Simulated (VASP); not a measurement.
# HgTe (Fm-3m) in VASP: further runs, part 2 of 2

VASP 6.6.1.

### Step 3. Single point, LDA

Contents of run.py:

```python
from ase import Atoms
from ase.calculators.vasp import Vasp
from ase.dft.bandgap import bandgap

atoms = Atoms(
    ['Hg', 'Te'],
    cell=[[0.0, 3.18, 3.18], [3.18, 0.0, 3.18], [3.18, 3.18, 0.0]],
    scaled_positions=[[0.0, 0.0, 0.0], [0.5, 0.5, 0.5]],
    pbc=True,
)
calc = Vasp(
    directory='calc',
    xc='lda',
    pp='LDA',
    setups='materialsproject',
    prec='Accurate',
    encut=520,
    ediff=1e-06,
    ismear=0,
    sigma=0.1,
    lreal=False,
    lasph=True,
    nelm=60,
    algo='Normal',
    isif=2,
    lwave=False,
    lcharg=True,
    lelf=True,
    lvhar=True,
    kpts=[7, 7, 7],
    gamma=True,
)
atoms.calc = calc

print('energy (eV):', atoms.get_potential_energy())
print('free energy (eV):', atoms.get_potential_energy(force_consistent=True))
print('forces (eV/A):')
print(atoms.get_forces())
print('stress (eV/A^3, Voigt):', atoms.get_stress())
print('Fermi level (eV):', calc.get_fermi_level())
gap, top, bottom = bandgap(calc)
print('band gap (eV):', gap, 'from (spin, k, band)', top, 'to', bottom)
```

Potentials or basis: VASP PAW LDA potentials, release 64 (Hg, Te).

Run with:

```
python run.py
```

It took 18 s on 1 thread of AMD EPYC 9R45 (Zen 5), shared host; peak memory 0.14 GiB.

It converged, with:

```
Free energy            : -4.5910 eV
Pressure               : -7.7 GPa
Band gap on the k mesh : none (metal or under the smearing width)
```

Levels at points of the mesh, in eV from the Fermi level:
```tsv
k point	band 7	band 8	band 9	band 10	band 11	band 12
(0.00, 0.00, 0.00)	-1.53	-0.57	-0.57	-0.57	7.33	7.33
```

Spin-orbit coupling is left out, which matters for the levels of Hg, Te.

### Step 4. Relaxation of the atoms, vdW-DF (atoms moved at random, drawn with an rms of 0.05 Å)

Contents of run.py:

```python
from ase.calculators.vasp import Vasp
from ase.io import read
from ase.optimize import BFGS

atoms = read('HgTe.xyz')
calc = Vasp(
    directory='calc',
    xc='vdw-df',
    pp='PBE',
    setups='recommended',
    prec='Accurate',
    encut=520,
    ediff=1e-06,
    ismear=-5,
    sigma=0.05,
    lreal=False,
    lasph=True,
    nelm=80,
    algo='Normal',
    isif=2,
    lwave=True,
    lcharg=False,
    kpts=[7, 7, 7],
    gamma=True,
)
atoms.calc = calc
opt = BFGS(atoms, trajectory='relax.traj')
converged = opt.run(fmax=0.01, steps=40)
print('converged:', converged)

print('energy (eV):', atoms.get_potential_energy())
print('free energy (eV):', atoms.get_potential_energy(force_consistent=True))
print('forces (eV/A):')
print(atoms.get_forces())
print('stress (eV/A^3, Voigt):', atoms.get_stress())
print('Fermi level (eV):', calc.get_fermi_level())
print('cell (A, degrees):', atoms.cell.cellpar())
print('volume (A^3):', atoms.get_volume())
print('scaled positions:')
print(atoms.get_scaled_positions())
```

Contents of HgTe.xyz:

```xyz
2
Lattice="0.0000000000 3.1800000000 3.1800000000 3.1800000000 0.0000000000 3.1800000000 3.1800000000 3.1800000000 0.0000000000" Properties=species:S:1:pos:R:3 pbc="T T T"
Hg     0.0923281200     -0.0103731600     -0.0021051600
Te     3.1736686200      3.1552500600      3.2190186000
```

Potentials or basis: VASP PAW PBE potentials, release 64 (Hg, Te).

Run with:

```
python run.py
```

Standard output:

```text
<dir> UserWarning: vdW has been enabled, however no location for the vdw_kernel.bindat file has been specified. Set ASE_VASP_VDW environment variable to copy the vdW kernel.
  warnings.warn(
      Step     Time          Energy          fmax
BFGS:    0        2.166089        0.074202
BFGS:    1        2.165859        0.072445
BFGS:    2        2.160090        0.015640
BFGS:    3        2.159857        0.007983
converged: True
energy (eV): 2.15985714
free energy (eV): 2.15985714
forces (eV/A):
[[ 0.00755322  0.00026193 -0.0025703 ]
 [-0.00755322 -0.00026193  0.0025703 ]]
stress (eV/A^3, Voigt): [ 3.48217148e-03  4.71452784e-03  5.00213162e-03  6.06774614e-05
 -5.50248948e-06 -1.19456156e-04]
Fermi level (eV): 3.04450813
cell (A, degrees): [ 4.49719913  4.49719913  4.49719913 60.         60.         60.        ]
volume (A^3): 64.314864
scaled positions:
[[9.93932636e-01 1.21108739e-02 5.28407870e-04]
 [4.92827364e-01 5.12737126e-01 5.01666592e-01]]
```

OUTCAR:

```text
ENCUT = 520.000000
   EDIFF = 1.00e-06
   GGA = RE
   PREC = Accurate
   ISIF = 2
   ISMEAR = -5
   NELM = 80
   LASPH = .TRUE.
[... 891 lines left out ...]
      0.04019      3.16239      3.19922         0.007553      0.000262     -0.002570
      3.22580      3.16249      3.19770        -0.007553     -0.000262      0.002570
 -----------------------------------------------------------------------------------
    total drift:                                0.000054      0.000061     -0.000032

  FREE ENERGIE OF THE ION-ELECTRON SYSTEM (eV)
  ---------------------------------------------------
  free  energy   TOTEN  =         2.1598571380 eV

  energy  without entropy=        2.1598571380  energy(sigma->0) =        2.15985714

Total vdW correction in eV:      3.3367486
```

INCAR:

```text
AGGAC = 0.000000
ENCUT = 520.000000
SIGMA = 0.050000
EDIFF = 1.00e-06
ALGO = Normal
GGA = RE
PREC = Accurate
ISIF = 2
ISMEAR = -5
NELM = 80
LASPH = .TRUE.
LCHARG = .FALSE.
LUSE_VDW = .TRUE.
LWAVE = .TRUE.
LREAL = .FALSE.
```

Run time: 7.4 min. Hardware: 1 thread of AMD EPYC 9R45 (Zen 5), shared host; peak memory 0.55 GiB.

What came out:

```
Free energy                  : 2.1599 eV
Energy gained by relaxing    : 3.1 meV/atom
Ionic steps                  : 4
Pressure after relaxing      : -0.7 GPa
Largest force after relaxing : 0.008 eV/Å
Band gap on the k mesh       : none (metal or under the smearing width)
```

Forces in eV/Å, atoms in the order of the input:
```
Hg   0.008  0.000 -0.003
Te  -0.008  0.000  0.003
```

Step by step:
```
step  energy change (eV)  largest force (eV/Å)  pressure (GPa)
   1              0.0000                0.0742           -0.57
   2             -0.0002                0.0724           -0.58
   3             -0.0060                0.0156           -0.70
   4             -0.0062                0.0080           -0.70
```

Final structure:
```
Hg Te
1.0
     0.00000    3.18000    3.18000
     3.18000    0.00000    3.18000
     3.18000    3.18000    0.00000
Hg Te
1 1
Direct
  0.99393 0.01211 0.00053
  0.49283 0.51274 0.50167
```

Caveat: the PAW data sets were made with another functional, which shifts forces and pressure a little; tetrahedron occupations give inexact forces and stress in metals. The run has no spin-orbit coupling, so splittings on Hg, Te are missing.

### Step 5. The reference run

An earlier run on the cell as given: functional PBE; potentials or basis VASP PAW PBE potentials, release 64 (Hg, Te); cutoff 520 eV; k mesh 7 × 7 × 7; occupations fermi-dirac, width 0.05 eV; no spin polarisation.

- Pressure: -3.7 GPa
- Band gap on the k mesh: none (metal or under the smearing width)

### Step 6. The runs side by side

| task | level | potentials or basis | cell | smearing | optimiser | gap on the mesh (eV) | pressure (GPa) |
| --- | --- | --- | --- | --- | --- | --- | --- |
| single point | LDA | VASP PAW LDA potentials, release 64 (Hg, Te) | as given | gaussian 0.1 eV | - | none | -7.7 |
| relaxation of the atoms | vdW-DF | VASP PAW PBE potentials, release 64 (Hg, Te) | atoms relaxed from: atoms moved at random, drawn with an rms of 0.05 Å | tetrahedron | BFGS | none | -0.7 |
| single point | PBE | VASP PAW PBE potentials, release 64 (Hg, Te) | as given | fermi-dirac 0.05 eV | - | none | -3.7 |

Alike in all rows: no spin polarisation; k mesh 7 × 7 × 7; cutoff (eV) 520.

Caveats: the PAW data sets were made with another functional, which shifts forces and pressure a little (some runs); tetrahedron occupations give inexact forces and stress in metals (some runs).

Total energies depend on the potentials used, so only differences within one code and one set of settings carry meaning.
